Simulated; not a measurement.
LiO, space group Pm-3m: an equation of state with a fit, run with the Python package of the program (0.2.0).

The script, `lio_eos.py`:
```python
'''Equation of state of LiO.'''

import warnings

import dft as az
import numpy as np
from scipy.optimize import curve_fit

VECTORS = np.array([
    [2.538121, 0.0, 0.0],
    [0.0, 2.538121, 0.0],
    [0.0, 0.0, 2.538121],
])
SITES = [
    ('Li', [0.5, 0.5, 0.5]),
    ('O', [0.0, 0.0, 0.0]),
]


def crystal_on(cell):
    crystal = az.Crystal(lattice=az.Lattice.of(cell))
    for symbol, position in SITES:
        crystal = crystal.atom(symbol, position)
    return crystal

def vinet(v, e0, v0, b0, b1):
    eta = (v / v0) ** (1 / 3)
    return e0 + 2 * b0 * v0 / (b1 - 1) ** 2 * (2 - (5 + 3 * b1 * (eta - 1) - 3 * eta) * np.exp(-1.5 * (b1 - 1) * (eta - 1)))

warnings.simplefilter('ignore', az.DeckWarning)

# scale the volume, keep shape and fractions
volumes, energies = [], []
for scale in np.linspace(0.92, 1.08, 7):
    cell = VECTORS * scale ** (1 / 3)
    model = (
        crystal_on(cell).calculation()
        .pseudopotentials('nc')
        .functional(exchange='revpbe', correlation='lda')
        .mixing('broyden', ndim=6, beta=0.6)
        .scf(tolerance=1e-05, max_iterations=80, extra_bands=16, lower_state_search='off')
        .occupations(az.OccupationsMethod.COLD)
        .kpoints(9, 9, 9)
    )
    data = model.run(threads=1).report
    volumes.append(abs(np.linalg.det(cell)) / len(SITES))
    energies.append(data['free_energy_ev'] / len(SITES))
    print(f'V = {volumes[-1]:8.4f} A^3/atom  F = {energies[-1]:.5f} eV/atom')

guess = (min(energies), volumes[int(np.argmin(energies))], 0.5, 4.5)
(e0, v0, b0, b1), _ = curve_fit(vinet, np.array(volumes), np.array(energies), p0=guess, maxfev=20000)
print(f'Vinet fit: V0 = {v0:.4f} A^3/atom, B0 = {160.21766 * b0:.1f} GPa, B1 = {b1:.2f}')
print('largest residual', round(1000 * float(np.abs(vinet(np.array(volumes), e0, v0, b0, b1) - energies).max()), 3), 'meV/atom')
```

From its runs, with one value withheld:

| V (Å³/atom) | F less the lowest row shown (meV/atom) |
| --- | --- |
| 7.521 | 41.48 |
| 7.739 | ? |
| 7.957 | 14.64 |
| 8.175 | 6.78 |
| 8.393 | 2.03 |
| 8.611 | 0.00 |
| 8.829 | 0.36 |

What is the missing energy at 7.739 Å³ an atom?

A third-order Birch-Murnaghan fit, E = E0 + (9 V0 B0 / 16) [(t - 1)³ B' + (t - 1)² (6 - 4t)] with t = (V0/V)^(2/3), through the 6 rows shown gives V0 = 8.684 Å³, B0 = 67.0 GPa, B' = 4.14 and E0 = -0.13 meV. At V = 7.739 Å³, t = 1.07981, and the fit interpolates to 26.03 meV. The run gave 26.03 meV, a miss of 0.00 meV.

Notes:
- These settings explore the input space; cutoff and mesh may be short of convergence.
- The cell holds an odd number of electrons and is run without spin, so a magnetic state may lie lower.
- Such functionals run on norm-conserving files made under PBE, which can move pressures by some GPa.
- For a metal this k-point mesh is coarse: on a finer one energies can move by several to tens of meV an atom and pressures by half a GPa or more, differences at one mesh by less.
- This cell is a computed structure, which may not be the phase found in nature.
- Cost: roughly 9 core-seconds.
